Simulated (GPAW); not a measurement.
## Li2O in GPAW: convergence with bands over plane waves of the response

Input of the first run (bands over plane waves of the response 0.15); the others differ in this setting and in those tied to it:

run.py

```python
import json
import numpy as np
import spglib
from ase import Atoms
from ase.dft.bandgap import bandgap
from ase.io import read, write
from gpaw import GPAW, PW
from gpaw.response.g0w0 import G0W0

atoms = read('Li2O.cif')
cell, positions, numbers = spglib.find_primitive(
    (atoms.cell[:], atoms.get_scaled_positions(), atoms.numbers), symprec=1e-4)
atoms = Atoms(numbers, cell=cell, scaled_positions=positions, pbc=True)

calc = GPAW(mode=PW(650),
            xc='PBE',
            kpts={'size': (5, 5, 5), 'gamma': True},
            occupations={'name': 'fermi-dirac', 'width': 0.001},
            nbands=12,
            convergence={'density': 1e-06},
            maxiter=150,
            txt='gpaw.txt')
atoms.calc = calc
energy = atoms.get_potential_energy()
calc.write('gs.gpw')
write('result.traj', atoms)
print(f'Energy: {energy:.6f} eV')
print('Fermi level:', round(calc.get_fermi_level(), 4), 'eV')
print(f'Gap: {bandgap(calc)[0]:.4f} eV, direct: {bandgap(calc, direct=True)[0]:.4f} eV')

calc.diagonalize_full_hamiltonian(nbands=15)
calc.write('full.gpw', mode='all')

ibz = calc.get_ibz_k_points()
gap, vbm, cbm = bandgap(calc, output=None)
gap, direct, _ = bandgap(calc, direct=True, output=None)
gamma = int(np.abs(ibz).sum(1).argmin())
kpts = sorted({gamma, vbm[1], cbm[1], direct[1]})
gw = G0W0(calc='full.gpw',
          filename='gw',
          ecut=120,
          ecut_extrapolation=False,
          relbands=(-1, 1),
          kpts=kpts,
          integrate_gamma='WS',
          nbands=11,
          ppa=True)
gw.calculate()
results = {mode: {key: np.asarray(r[key]).tolist() for key in ['f', 'eps', 'vxc', 'exx', 'sigma', 'Z', 'qp', 'sigma_eskn']}
           for mode, r in gw.all_results.items()}
json.dump({'kpts': ibz[kpts].tolist(), 'results': results}, open('gw.json', 'w'))
for mode, r in results.items():
    f, qp = np.array(r['f']), np.array(r['qp'])
    print(mode, 'quasiparticle energies (eV):')
    print(qp.round(3))
    print(mode, 'gap:', round(qp[f < 0.5].min() - qp[f > 0.5].max(), 4), 'eV')
```

The input Li2O.cif:

```cif
data_Li2O
_cell_length_a 4.65370876
_cell_length_b 4.65370876
_cell_length_c 4.65370876
_cell_angle_alpha 90.00000000
_cell_angle_beta 90.00000000
_cell_angle_gamma 90.00000000
_space_group_name_H-M_alt 'Fm-3m'
_space_group_name_Hall '-F 4 2 3'
_space_group_IT_number 225
loop_
_space_group_symop_operation_xyz
'x,y,z'
'-x,-y,-z'
'-y,x,z'
'y,-x,-z'
'-x,-y,z'
'x,y,-z'
'y,-x,z'
'-y,x,-z'
'x,-y,-z'
'-x,y,z'
'-y,-x,-z'
'y,x,z'
'-x,y,-z'
'x,-y,z'
'y,x,-z'
'-y,-x,z'
'z,x,y'
'-z,-x,-y'
'z,-y,x'
'-z,y,-x'
'z,-x,-y'
'-z,x,y'
'z,y,-x'
'-z,-y,x'
'-z,x,-y'
'z,-x,y'
'-z,-y,-x'
'z,y,x'
'-z,-x,y'
'z,x,-y'
'-z,y,x'
'z,-y,-x'
'y,z,x'
'-y,-z,-x'
'x,z,-y'
'-x,-z,y'
'-y,z,-x'
'y,-z,x'
'-x,z,y'
'x,-z,-y'
'-y,-z,x'
'y,z,-x'
'-x,-z,-y'
'x,z,y'
'y,-z,-x'
'-y,z,x'
'x,-z,y'
'-x,z,-y'
'x,y+1/2,z+1/2'
'-x,-y+1/2,-z+1/2'
'-y,x+1/2,z+1/2'
'y,-x+1/2,-z+1/2'
'-x,-y+1/2,z+1/2'
'x,y+1/2,-z+1/2'
'y,-x+1/2,z+1/2'
'-y,x+1/2,-z+1/2'
'x,-y+1/2,-z+1/2'
'-x,y+1/2,z+1/2'
'-y,-x+1/2,-z+1/2'
[... 41 lines left out ...]
'-x+1/2,-y,z+1/2'
'x+1/2,y,-z+1/2'
'y+1/2,-x,z+1/2'
'-y+1/2,x,-z+1/2'
'x+1/2,-y,-z+1/2'
'-x+1/2,y,z+1/2'
'-y+1/2,-x,-z+1/2'
'y+1/2,x,z+1/2'
'-x+1/2,y,-z+1/2'
'x+1/2,-y,z+1/2'
'y+1/2,x,-z+1/2'
'-y+1/2,-x,z+1/2'
'z+1/2,x,y+1/2'
'-z+1/2,-x,-y+1/2'
'z+1/2,-y,x+1/2'
'-z+1/2,y,-x+1/2'
'z+1/2,-x,-y+1/2'
'-z+1/2,x,y+1/2'
'z+1/2,y,-x+1/2'
'-z+1/2,-y,x+1/2'
'-z+1/2,x,-y+1/2'
'z+1/2,-x,y+1/2'
'-z+1/2,-y,-x+1/2'
'z+1/2,y,x+1/2'
'-z+1/2,-x,y+1/2'
'z+1/2,x,-y+1/2'
'-z+1/2,y,x+1/2'
'z+1/2,-y,-x+1/2'
'y+1/2,z,x+1/2'
'-y+1/2,-z,-x+1/2'
'x+1/2,z,-y+1/2'
'-x+1/2,-z,y+1/2'
'-y+1/2,z,-x+1/2'
'y+1/2,-z,x+1/2'
'-x+1/2,z,y+1/2'
'x+1/2,-z,-y+1/2'
'-y+1/2,-z,x+1/2'
'y+1/2,z,-x+1/2'
'-x+1/2,-z,-y+1/2'
'x+1/2,z,y+1/2'
'y+1/2,-z,-x+1/2'
'-y+1/2,z,x+1/2'
'x+1/2,-z,y+1/2'
'-x+1/2,z,-y+1/2'
'x+1/2,y+1/2,z'
'-x+1/2,-y+1/2,-z'
'-y+1/2,x+1/2,z'
'y+1/2,-x+1/2,-z'
'-x+1/2,-y+1/2,z'
'x+1/2,y+1/2,-z'
'y+1/2,-x+1/2,z'
'-y+1/2,x+1/2,-z'
'x+1/2,-y+1/2,-z'
'-x+1/2,y+1/2,z'
'-y+1/2,-x+1/2,-z'
'y+1/2,x+1/2,z'
'-x+1/2,y+1/2,-z'
'x+1/2,-y+1/2,z'
'y+1/2,x+1/2,-z'
'-y+1/2,-x+1/2,z'
'z+1/2,x+1/2,y'
'-z+1/2,-x+1/2,-y'
'z+1/2,-y+1/2,x'
'-z+1/2,y+1/2,-x'
'z+1/2,-x+1/2,-y'
'-z+1/2,x+1/2,y'
'z+1/2,y+1/2,-x'
'-z+1/2,-y+1/2,x'
'-z+1/2,x+1/2,-y'
'z+1/2,-x+1/2,y'
'-z+1/2,-y+1/2,-x'
'z+1/2,y+1/2,x'
'-z+1/2,-x+1/2,y'
'z+1/2,x+1/2,-y'
'-z+1/2,y+1/2,x'
'z+1/2,-y+1/2,-x'
'y+1/2,z+1/2,x'
'-y+1/2,-z+1/2,-x'
'x+1/2,z+1/2,-y'
'-x+1/2,-z+1/2,y'
'-y+1/2,z+1/2,-x'
'y+1/2,-z+1/2,x'
'-x+1/2,z+1/2,y'
'x+1/2,-z+1/2,-y'
'-y+1/2,-z+1/2,x'
'y+1/2,z+1/2,-x'
'-x+1/2,-z+1/2,-y'
'x+1/2,z+1/2,y'
'y+1/2,-z+1/2,-x'
'-y+1/2,z+1/2,x'
'x+1/2,-z+1/2,y'
'-x+1/2,z+1/2,-y'
loop_
_atom_site_label
_atom_site_type_symbol
_atom_site_symmetry_multiplicity
_atom_site_Wyckoff_symbol
_atom_site_fract_x
_atom_site_fract_y
_atom_site_fract_z
_atom_site_occupancy
O1 O 4 a 0.0000000000 0.0000000000 0.0000000000 1
Li1 Li 8 c 0.2500000000 0.7500000000 0.7500000000 1
```

Potentials or basis: GPAW PAW data sets (gpaw-data 1.2.1), pw.

Run with:

```sh
$ OMP_NUM_THREADS=1 python run.py
```

The cell comes from a database or a generator and needn't be the stable form of this composition.

Hardware: 1 thread of AMD EPYC 7B13 (Zen 3), on a shared host.

Problem. The values tried are 0.15, 0.25, 0.4, 0.6, 0.8, 1, 1.4, loosest first. From which on does the quasiparticle gap at the points computed stay within 0.05 eV of the tightest run that finished?

Solution. From 1 on.

```tsv
bands over plane waves of the response	quasiparticle gap at the points computed (eV)	SCF cycles	CPU time (s)	peak memory (GiB)
0.15	7.287	11	18	0.28
0.25	7.171	11	18	0.28
0.4	7.176	11	22	0.28
0.6	7.233	11	28	0.28
0.8	7.278	11	33	0.28
1	7.311	11	38	0.29
1.4	7.343	11	49	0.29
```

The tightest run that finished is the yardstick and may itself not be fully converged.

Caveat, for the tightest run too: the k mesh is coarse (spacing up to 0.47 Å⁻¹), so the values aren't converged; the quasiparticle gap is taken among the few k points that were corrected; the long-wavelength limit can be off by a per cent or two; an odd mesh through Γ misses points on the zone boundary, where band edges often lie.
